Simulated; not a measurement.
# C3N4: gradients and densities at the nuclei, part 2 of 3

Aim: the electric field gradients, contact densities and, where there is spin, contact fields at the nuclei of C3N4, and how far they depend on positions and on the level of theory. The cell is a computed entry of the Materials Project. Planned: a single point, then r2SCAN, then a check of xc_grid with ecutwfc.

DFT, PBE, plane-wave PAW, default files, scalar-relativistic, as far as a step names no other. The steps go on from the part before.

## Step 3: Functional r2SCAN

File input.yaml:

```yaml
crystal:
  lattice:
    - [7.1345423322, 0.0, 0.0]
    - [-3.5672711661, 6.1786949041, 0.0]
    - [0.0, 0.0, 7.03989]
  atoms:
    - { symbol: C, position: [0.095192, 0.547596, 0.0] }
    - { symbol: C, position: [0.452404, 0.904808, 0.0] }
    - { symbol: C, position: [0.452404, 0.547596, 0.0] }
    - { symbol: C, position: [0.779375, 0.55875, 0.0] }
    - { symbol: C, position: [0.779375, 0.220625, 0.0] }
    - { symbol: C, position: [0.44125, 0.220625, 0.0] }
    - { symbol: C, position: [0.1124745, 0.224949, 0.5] }
    - { symbol: C, position: [0.1124745, 0.8875255, 0.5] }
    - { symbol: C, position: [0.775051, 0.8875255, 0.5] }
    - { symbol: C, position: [0.786399, 0.213601, 0.5] }
    - { symbol: C, position: [0.427202, 0.213601, 0.5] }
    - { symbol: C, position: [0.786399, 0.572798, 0.5] }
    - { symbol: "N", position: [0.3333333333, 0.6666666667, 0.0] }
    - { symbol: "N", position: [0.668429, 0.005273, 0.0] }
    - { symbol: "N", position: [0.336844, 0.331571, 0.0] }
    - { symbol: "N", position: [0.994727, 0.663156, 0.0] }
    - { symbol: "N", position: [0.6666666667, 0.3333333333, 0.0] }
    - { symbol: "N", position: [0.001953, 0.329745, 0.5] }
    - { symbol: "N", position: [0.327792, 0.998047, 0.5] }
    - { symbol: "N", position: [0.670255, 0.672208, 0.5] }
    - { symbol: "N", position: [0.0, 0.0, 0.5] }
    - { symbol: "N", position: [0.6666666667, 0.3333333333, 0.5] }
    - { symbol: "N", position: [0.994727, 0.331571, 0.0] }
    - { symbol: "N", position: [0.336844, 0.005273, 0.0] }
    - { symbol: "N", position: [0.668429, 0.663156, 0.0] }
    - { symbol: "N", position: [0.670255, 0.998047, 0.5] }
    - { symbol: "N", position: [0.327792, 0.329745, 0.5] }
    - { symbol: "N", position: [0.001953, 0.672208, 0.5] }
kpoints:
  mp_grid: { grid: [5, 5, 4] }
scf:
  occupations: { method: fermi_dirac, width: 0.02 }
hamiltonian:
  xc: r2scan
  pseudopotentials: { kind: paw }
output:
  forces: true
  stress: true
  populations: true
  efg:
    quadrupole_moments_barn: { "N": 0.02044 }
    contact_densities: true
```

Started as:

```
dft run input.yaml --threads 1 --pin off --max-ram 2560MiB --backend cpu --events-out ev --progress --plain --runs-dir out
```

What it wrote:

```text
Warning: RAYON_NUM_THREADS=1 ignored (pool sized by the plan → 1); use --threads N
Engine: dft, aarch64-unknown-linux-gnu
Pseudopotentials: kind: paw
Pseudopotential: C, paw, valence charge 4, recommended cutoff 500 eV (meta_gga), C.paw
Pseudopotential: N, paw, valence charge 5, recommended cutoff 500 eV (meta_gga), N.paw
Functional definition: r2SCAN
  parameter k0 = 0.174
  parameter k1 = 0.065
  parameter a1 = 4.9479
  exchange = r2scan_x(k0 = k0, k1 = k1, a1 = a1)
  correlation = r2scan_c
Crystal: 28 atoms, lattice volume = 310.334 Å³
Basis set: ecut = 500 eV, 7819 PW (Γ), exchange–correlation on 216×216×216 points (64 copies of the dense FFT grid, shifted against one another)
Bands: 92, of which v1, the nominal top of the filled ones, is band 64 counted from 1 (63 counted from 0)
Symmetry: 12 space group operations
Space group: P-6m2 (ITA 187), of the structure as read, at distance tolerance 6.8e-5 Å
k-points: 15 of 100 (time reversal used)
Non-local potential: C, projectors of the file, l = 0: 2, l = 1: 2, l = 2: 1
Non-local potential: N, projectors of the file, l = 0: 2, l = 1: 2, l = 2: 1
PAW form: soft (Blöchl's): semilocal exchange-correlation on the pseudo side does not see the compensation charge
PAW frozen core: C, regenerated for the run's functional (the file was generated under x = pbe(κ = 0.804, μ = 0.2195149727645171), c = pbe(β = 0.06672455060314922))
PAW frozen core: N, regenerated for the run's functional (the file was generated under x = pbe(κ = 0.804, μ = 0.2195149727645171), c = pbe(β = 0.06672455060314922))
PAW one-centre angular grid: C, 302 points (default); XC on 239 of its mesh's 2573 points in the sphere
PAW one-centre angular grid: N, 302 points (default); XC on 160 Gauss nodes
Initial density: superposition of atomic densities (neutral atoms: chi_scale 0, normalization atom), corrected by the library's trained network
Initial wavefunctions: pseudopotential atomic-orbital guess
Functional: x = r2scan, c = r2scan; τ floored in thin density (d = 2e-4 eV/Å³)
SCF iter   1: F=—  HF=-9168.244562 eV  |F-HF|=—  |Δ(HF+E_count)|=         —  Δρ=2.12e-2  dr2=1.78e0  dr2_τ=4.78e0  ethr=1.77e-3  ⟨swp⟩=6.9  Hψ=6507  notcnv=0  defer=60
preconditioner: auto → Resta (q_TF=auto, 2.354 Å⁻¹)  ε∞=3.0  [insulator: Δε(μ)=2.108 eV  Ē_g=16.903 eV  σ=0.020 eV  W_gap=1.00  n_scr=70 (ndim 8)  ℏωp=23.8 eV  f_vac=0.185  D(μ)=0.00/eV (n_scr^D=0)  ε∞_Penn≈3.0]
SCF iter   2: F=—  HF=-9168.298215 eV  |F-HF|=—  |Δ(HF+E_count)|=   5.37e-2  Δρ=9.70e-3  dr2=1.46e-1  dr2_τ=5.04e-2  ethr=1.39e-3  ⟨swp⟩=2.0  Hψ=2430  notcnv=0  defer=330
SCF iter   3: F=—  HF=-9168.271547 eV  |F-HF|=—  |Δ(HF+E_count)|=   2.67e-2  Δρ=4.39e-3  dr2=3.76e-2  dr2_τ=2.15e-3  ethr=1.14e-4  ⟨swp⟩=2.3  Hψ=1660  notcnv=0  defer=330
SCF iter   4: F=—  HF=-9168.265057 eV  |F-HF|=—  |Δ(HF+E_count)|=   6.49e-3  Δρ=6.42e-4  dr2=1.51e-3  dr2_τ=1.75e-4  ethr=2.93e-5  ⟨swp⟩=2.3  Hψ=1907  notcnv=0  defer=330
SCF iter   5: F=—  HF=-9168.265584 eV  |F-HF|=—  |Δ(HF+E_count)|=   5.27e-4  Δρ=3.07e-4  dr2=3.74e-4  dr2_τ=4.68e-5  ethr=1.18e-6  ⟨swp⟩=2.0  Hψ=1988  notcnv=0  defer=330
SCF iter   6: F=—  HF=-9168.265718 eV  |F-HF|=—  |Δ(HF+E_count)|=   1.34e-4  Δρ=1.03e-4  dr2=4.11e-5  dr2_τ=4.36e-6  ethr=2.92e-7  ⟨swp⟩=2.0  Hψ=1973  notcnv=0  defer=330
SCF iter   7: F=—  HF=-9168.266164 eV  |F-HF|=—  |Δ(HF+E_count)|=   4.47e-4  Δρ=4.02e-5  dr2=6.75e-6  dr2_τ=8.04e-7  ethr=3.21e-8  ⟨swp⟩=2.0  Hψ=1991  notcnv=0  defer=330
SCF iter   8: F=—  HF=-9168.266167 eV  |F-HF|=—  |Δ(HF+E_count)|=   2.68e-6  Δρ=9.98e-6  dr2=3.73e-7  dr2_τ=3.85e-8  ethr=5.27e-9  ⟨swp⟩=2.0  Hψ=1857  notcnv=0  defer=330
SCF iter   9: F=-9168.266168 eV  HF=-9168.266168 eV  |F-HF|=3.73e-8  |Δ(HF+E_count)|=   5.58e-7  Δρ=4.46e-6  dr2=6.21e-8  dr2_τ=8.21e-9  ethr=7.81e-11  ⟨swp⟩=15.4  Hψ=8764  notcnv=0
SCF 1 converged in 9 iterations: F = -9168.266168 eV  dr2 = 6.21e-8
SCF converged after 9 iterations
Free energy (F): -9168.266168 eV
Harris-Foulkes:  -9168.266168 eV  (|F-HF|=3.73e-8)
Internal energy: -9168.266168 eV  (E = F + TS)
E sigma→0 (E₀):  -9168.266168 eV
Fermi energy:    4.225618 eV
--- Per-component energies (eV) ---
  E_band       = -833.140851
  E_kinetic    = 3178.238501
  E_local      = -8267.142223  (includes V_loc(G=0)·N_el)
  E_nonlocal   = 1047.021496
  E_hartree    = 2796.139152
  E_xc         = -1496.197868
  E_vxc        = -2113.939598  (∫ρ·V_xc dr)
  E_paw        = -3274.712859  (= ΣΔE_a)
  E_vpaw       = -398.248370  (= ΣTr[D̂ρ^β])
  E_aug_tail   = 0.000317  (compensation charges beyond the density's cutoff)
  E_vtau       = 128.650430  (kinetic-family band-sum trace: ∫τ·v_τ [+ j·A + Jᵃ·Aᵃ] dr)
  E_ewald      = -3150.842365
  E_core_change = -0.770318  (= ΣΔE_core)
  E_smearing   = -0.000000  (= −TS)
  E_closure    = 0.000000  (closes the sum)
  Σ components = -9168.266168   (vs F -9168.266168, Δ=0.00e0)
--- Forces (eV/Å), atoms counted from 1 ---
  atom   1  C     -0.32335243    -0.18668761     0.00000000
  atom   2  C      0.00000000     0.37337523     0.00000000
  atom   3  C      0.32335243    -0.18668761    -0.00000000
  atom   4  C      0.00000000    -0.10166754     0.00000000
  atom   5  C     -0.08804668     0.05083377     0.00000000
  atom   6  C      0.08804668     0.05083377    -0.00000000
  atom   7  C      0.00000000    -0.11366756     0.00000000
  atom   8  C     -0.09843899     0.05683378     0.00000000
  atom   9  C      0.09843899     0.05683378    -0.00000000
  atom  10  C      0.34628725    -0.19992903    -0.00000000
  atom  11  C     -0.34628725    -0.19992903     0.00000000
  atom  12  C      0.00000000     0.39985807     0.00000000
  atom  13  N     -0.00000000     0.00000000    -0.00000000
  atom  14  N     -0.30815472     0.18599330     0.00000000
  atom  15  N      0.31515228     0.17387317    -0.00000000
  atom  16  N     -0.00699756    -0.35986646    -0.00000000
  atom  17  N     -0.00000000     0.00000000    -0.00000000
  atom  18  N     -0.03651473    -0.36430815     0.00000000
  atom  19  N     -0.29724275     0.21377676     0.00000000
  atom  20  N      0.33375748     0.15053139    -0.00000000
  atom  21  N     -0.00000000     0.00000000    -0.00000000
  atom  22  N     -0.00000000     0.00000000    -0.00000000
  atom  23  N     -0.31515228     0.17387317     0.00000000
  atom  24  N      0.30815472     0.18599330    -0.00000000
  atom  25  N      0.00699756    -0.35986646     0.00000000
  atom  26  N      0.29724275     0.21377676    -0.00000000
  atom  27  N      0.03651473    -0.36430815    -0.00000000
  atom  28  N     -0.33375748     0.15053139     0.00000000
  max |Σ_I F_I| component: 1.67e-16 eV/Å
--- Stress (GPa, compression-positive) ---
       -6.113469      -0.000000       0.000000
       -0.000000      -6.113469       0.000000
        0.000000       0.000000      -0.721522
  P = ⅓ Tr σ = -4.3162 GPa (-43.162 kbar)
--- PAW observables at the nuclei: V_zz in 10²¹ V/m², potentials from the cell's mean, atoms counted from 1 ---
  atom   1  C  V_zz =    -2.223895   η = 0.7704   by run symmetry: allowed
            electrostatic potential = -406.465300 V   contact ρ = 864.607143 e/Å³
  atom   2  C  V_zz =    -2.223895   η = 0.7704   by run symmetry: allowed
            electrostatic potential = -406.465300 V   contact ρ = 864.607143 e/Å³
  atom   3  C  V_zz =    -2.223895   η = 0.7704   by run symmetry: allowed
            electrostatic potential = -406.465300 V   contact ρ = 864.607143 e/Å³
  atom   4  C  V_zz =    -2.857868   η = 0.3947   by run symmetry: allowed
            electrostatic potential = -406.779213 V   contact ρ = 865.051094 e/Å³
  atom   5  C  V_zz =    -2.857868   η = 0.3947   by run symmetry: allowed
            electrostatic potential = -406.779213 V   contact ρ = 865.051094 e/Å³
  atom   6  C  V_zz =    -2.857868   η = 0.3947   by run symmetry: allowed
            electrostatic potential = -406.779213 V   contact ρ = 865.051094 e/Å³
  atom   7  C  V_zz =    -2.836237   η = 0.4500   by run symmetry: allowed
            electrostatic potential = -406.786780 V   contact ρ = 865.046081 e/Å³
  atom   8  C  V_zz =    -2.836237   η = 0.4500   by run symmetry: allowed
            electrostatic potential = -406.786780 V   contact ρ = 865.046081 e/Å³
  atom   9  C  V_zz =    -2.836237   η = 0.4500   by run symmetry: allowed
            electrostatic potential = -406.786780 V   contact ρ = 865.046081 e/Å³
  atom  10  C  V_zz =    -2.286146   η = 0.6164   by run symmetry: allowed
            electrostatic potential = -406.458504 V   contact ρ = 864.622211 e/Å³
  atom  11  C  V_zz =    -2.286146   η = 0.6164   by run symmetry: allowed
            electrostatic potential = -406.458504 V   contact ρ = 864.622211 e/Å³
  atom  12  C  V_zz =    -2.286146   η = 0.6164   by run symmetry: allowed
            electrostatic potential = -406.458504 V   contact ρ = 864.622211 e/Å³
  atom  13  N  V_zz =    -8.659240   η = 0.0000   by run symmetry: allowed   C_q = -4.2797 MHz
            electrostatic potential = -506.448718 V   contact ρ = 1407.741135 e/Å³
  atom  14  N  V_zz =    -9.570790   η = 0.3056   by run symmetry: allowed   C_q = -4.7302 MHz
            electrostatic potential = -509.463583 V   contact ρ = 1411.096218 e/Å³
  atom  15  N  V_zz =    -9.570790   η = 0.3056   by run symmetry: allowed   C_q = -4.7302 MHz
            electrostatic potential = -509.463583 V   contact ρ = 1411.096218 e/Å³
  atom  16  N  V_zz =    -9.570790   η = 0.3056   by run symmetry: allowed   C_q = -4.7302 MHz
            electrostatic potential = -509.463583 V   contact ρ = 1411.096218 e/Å³
  atom  17  N  V_zz =    -2.958336   η = 0.0000   by run symmetry: allowed   C_q = -1.4621 MHz
            electrostatic potential = -506.413548 V   contact ρ = 1408.577384 e/Å³
  atom  18  N  V_zz =    -9.585009   η = 0.2919   by run symmetry: allowed   C_q = -4.7373 MHz
            electrostatic potential = -509.450794 V   contact ρ = 1411.129566 e/Å³
  atom  19  N  V_zz =    -9.585009   η = 0.2919   by run symmetry: allowed   C_q = -4.7373 MHz
            electrostatic potential = -509.450794 V   contact ρ = 1411.129566 e/Å³
  atom  20  N  V_zz =    -9.585009   η = 0.2919   by run symmetry: allowed   C_q = -4.7373 MHz
            electrostatic potential = -509.450794 V   contact ρ = 1411.129566 e/Å³
  atom  21  N  V_zz =    -2.876086   η = 0.0000   by run symmetry: allowed   C_q = -1.4215 MHz
            electrostatic potential = -506.430216 V   contact ρ = 1408.548001 e/Å³
  atom  22  N  V_zz =    -8.636086   η = 0.0000   by run symmetry: allowed   C_q = -4.2683 MHz
            electrostatic potential = -506.351557 V   contact ρ = 1407.860266 e/Å³
  atom  23  N  V_zz =    -9.570790   η = 0.3056   by run symmetry: allowed   C_q = -4.7302 MHz
            electrostatic potential = -509.463583 V   contact ρ = 1411.096218 e/Å³
  atom  24  N  V_zz =    -9.570790   η = 0.3056   by run symmetry: allowed   C_q = -4.7302 MHz
            electrostatic potential = -509.463583 V   contact ρ = 1411.096218 e/Å³
  atom  25  N  V_zz =    -9.570790   η = 0.3056   by run symmetry: allowed   C_q = -4.7302 MHz
            electrostatic potential = -509.463583 V   contact ρ = 1411.096218 e/Å³
  atom  26  N  V_zz =    -9.585009   η = 0.2919   by run symmetry: allowed   C_q = -4.7373 MHz
            electrostatic potential = -509.450794 V   contact ρ = 1411.129566 e/Å³
  atom  27  N  V_zz =    -9.585009   η = 0.2919   by run symmetry: allowed   C_q = -4.7373 MHz
            electrostatic potential = -509.450794 V   contact ρ = 1411.129566 e/Å³
  atom  28  N  V_zz =    -9.585009   η = 0.2919   by run symmetry: allowed   C_q = -4.7373 MHz
            electrostatic potential = -509.450794 V   contact ρ = 1411.129566 e/Å³
--- Band table (eV; the first three rows and the last of 15) ---
  k-point 0: bands = ["-20.4434", "-20.3801", "-17.8805", "-17.8764", "-17.8764", "-17.8314", "-17.8151", "-17.8151", "-15.9031", "-15.9031", "-15.8631", "-15.8631", "-14.8236", "-14.7812", "-13.8942", "-13.8226", "-10.1165", "-10.1165", "-10.0750", "-10.0750", "-9.0684", "-9.0376", "-8.4805", "-8.4805", "-8.4556", "-8.4556", "-6.9771", "-6.9771", "-6.9706", "-6.9706", "-5.5414", "-4.7433", "-4.6782", "-4.6526", "-3.2411", "-3.2411", "-3.2358", "-3.2358", "-2.8124", "-2.6692", "-2.6692", "-2.4460", "-2.1719", "-2.1719", "-1.5172", "-1.4855", "-0.4565", "-0.4565", "-0.1909", "-0.1909", "-0.1235", "-0.1235", "-0.0938", "-0.0938", "0.9277", "1.3131", "2.4399", "2.7693", "2.7693", "2.8108", "2.8108", "3.0561", "3.3701", "3.4219", "5.9741", "5.9741", "6.3380", "6.3380", "6.7486", "7.1028", "8.2084", "9.0952", "9.0952", "9.4634", "9.4634", "10.0074", "10.2448", "10.8877", "10.8877", "11.2093", "11.2093", "11.2781", "11.3801", "11.7933", "11.9106", "12.0593", "12.0593", "12.4817", "12.4817", "12.5232", "12.7505", "13.0875"]
  k-point 1: bands = ["-20.4342", "-20.3894", "-17.8792", "-17.8717", "-17.8717", "-17.8333", "-17.8196", "-17.8196", "-15.9013", "-15.9013", "-15.8660", "-15.8660", "-14.8188", "-14.7863", "-13.8890", "-13.8279", "-10.1141", "-10.1141", "-10.0774", "-10.0774", "-9.0647", "-9.0416", "-8.4805", "-8.4805", "-8.4557", "-8.4557", "-6.9765", "-6.9765", "-6.9715", "-6.9715", "-5.4265", "-4.8597", "-4.6778", "-4.6530", "-3.2410", "-3.2410", "-3.2359", "-3.2359", "-2.7827", "-2.5778", "-2.5778", "-2.5152", "-2.2170", "-2.2170", "-1.5037", "-1.4778", "-0.4785", "-0.4785", "-0.3077", "-0.3077", "-0.0984", "-0.0984", "-0.0627", "-0.0627", "0.9711", "1.2444", "2.5210", "2.7737", "2.7737", "2.8117", "2.8117", "2.9508", "3.3843", "3.4235", "6.0185", "6.0185", "6.2780", "6.2780", "6.7954", "7.0426", "8.6681", "9.1331", "9.1331", "9.3910", "9.3910", "10.0166", "10.2650", "11.0167", "11.0167", "11.0174", "11.2187", "11.2187", "11.4110", "11.6583", "11.8242", "12.2065", "12.3814", "12.3814", "12.6832", "12.6832", "12.7996", "13.3336"]
  k-point 2: bands = ["-20.4135", "-20.4101", "-17.8778", "-17.8659", "-17.8659", "-17.8353", "-17.8251", "-17.8251", "-15.8990", "-15.8990", "-15.8691", "-15.8691", "-14.8117", "-14.7937", "-13.8828", "-13.8343", "-10.1114", "-10.1114", "-10.0803", "-10.0803", "-9.0588", "-9.0478", "-8.4805", "-8.4805", "-8.4559", "-8.4559", "-6.9757", "-6.9757", "-6.9726", "-6.9726", "-5.1615", "-5.1268", "-4.6774", "-4.6534", "-3.2409", "-3.2409", "-3.2361", "-3.2361", "-2.7184", "-2.6177", "-2.3858", "-2.3858", "-2.3635", "-2.3635", "-1.4903", "-1.4701", "-0.4604", "-0.4604", "-0.4323", "-0.4323", "-0.0836", "-0.0836", "-0.0523", "-0.0523", "1.0723", "1.1180", "2.7169", "2.7351", "2.7780", "2.7780", "2.8125", "2.8125", "3.3937", "3.4255", "6.1378", "6.1378", "6.1434", "6.1434", "6.8925", "6.9385", "9.2193", "9.2193", "9.2749", "9.2749", "9.6899", "9.6935", "10.2908", "10.4758", "11.1279", "11.1279", "11.1980", "11.2121", "11.2121", "11.4792", "11.8074", "12.0922", "13.0539", "13.0539", "13.1253", "13.1253", "13.3602", "13.3602"]
  k-point 14: bands = ["-20.2782", "-20.2727", "-18.8748", "-18.8147", "-17.9732", "-17.9340", "-16.5834", "-16.5626", "-15.9720", "-15.9463", "-15.5754", "-15.5435", "-14.8895", "-14.8498", "-14.2308", "-14.1826", "-11.0789", "-11.0530", "-10.7633", "-10.7414", "-9.3007", "-9.2813", "-7.3711", "-7.3645", "-7.0934", "-7.0791", "-6.7893", "-6.7476", "-5.9875", "-5.9714", "-5.3130", "-5.3128", "-4.9219", "-4.8379", "-4.6776", "-4.6551", "-3.8395", "-3.8323", "-3.8153", "-3.6623", "-2.5573", "-2.5330", "-1.2637", "-1.2553", "-1.0834", "-1.0118", "-0.6495", "-0.5976", "-0.0794", "-0.0771", "0.1981", "0.2127", "0.6622", "0.6866", "1.4921", "1.5956", "1.7838", "1.7903", "2.2575", "2.2719", "2.3017", "2.3376", "3.2295", "3.2451", "5.1639", "5.1664", "5.9149", "5.9370", "7.0715", "7.0765", "9.0713", "9.0884", "10.1235", "10.1593", "10.4751", "10.5043", "10.8610", "11.0365", "11.3809", "11.4865", "11.6107", "11.7901", "11.9440", "12.0739", "12.3078", "12.3094", "12.5121", "12.6395", "13.2350", "13.3013", "13.5020", "13.5608"]
--- Löwdin populations: 28 sites ---
  site symbol       q [e]
     0      C      3.5740
     1      C      3.5740
     2      C      3.5740
     3      C      3.5912
     4      C      3.5912
     5      C      3.5912
     6      C      3.5626
     7      C      3.5626
     8      C      3.5626
     9      C      3.6041
    10      C      3.6041
    11      C      3.6041
    12      N      5.0810
    13      N      5.2559
    14      N      5.2559
    15      N      5.2559
    16      N      5.0904
    17      N      5.2519
    18      N      5.2519
    19      N      5.2519
    20      N      5.0662
    21      N      5.1216
    22      N      5.2559
    23      N      5.2559
    24      N      5.2559
    25      N      5.2519
    26      N      5.2519
    27      N      5.2519
  spilling = 0.012488 (of n_electrons = 128.000000)
```

It took 2 min on 1 thread of Arm Neoverse V1, shared host; peak memory 1.2 GiB.

State: gap on the mesh 1.59 eV, largest force 0.400 eV/Å, pressure -4.3 GPa.

Against step 2 (V_zz in 10²¹ V/m²):

| site | atoms | V_zz, PBE | V_zz, r2SCAN | η, PBE | η, r2SCAN |
| --- | --- | --- | --- | --- | --- |
| C1 | 1, 2, 3 | -2.00 | -2.22 | 0.62 | 0.77 |
| C4 | 4, 5, 6 | -2.59 | -2.86 | 0.29 | 0.39 |
| C7 | 7, 8, 9 | -2.57 | -2.84 | 0.34 | 0.45 |
| C10 | 10, 11, 12 | -2.06 | -2.29 | 0.47 | 0.62 |
| N13 | 13 | -8.26 | -8.66 | 0.00 | 0.00 |
| N14 | 14, 15, 16, … | -9.37 | -9.57 | 0.28 | 0.31 |
| N17 | 17 | -2.85 | -2.96 | 0.00 | 0.00 |
| N18 | 18, 19, 20, … | -9.38 | -9.59 | 0.27 | 0.29 |
| N21 | 21 | -2.75 | -2.88 | 0.00 | 0.00 |
| N22 | 22 | -8.28 | -8.64 | 0.00 | 0.00 |

The sizes of the gradients above 0.15 moved by 5 % in the median, 11 % at the site that moves most (small gradients counted from 0.15; C1, -2.00 to -2.22). The cutoff follows the datasets, from 420 to 500 eV.

(Part 2 of 3 ends here.)
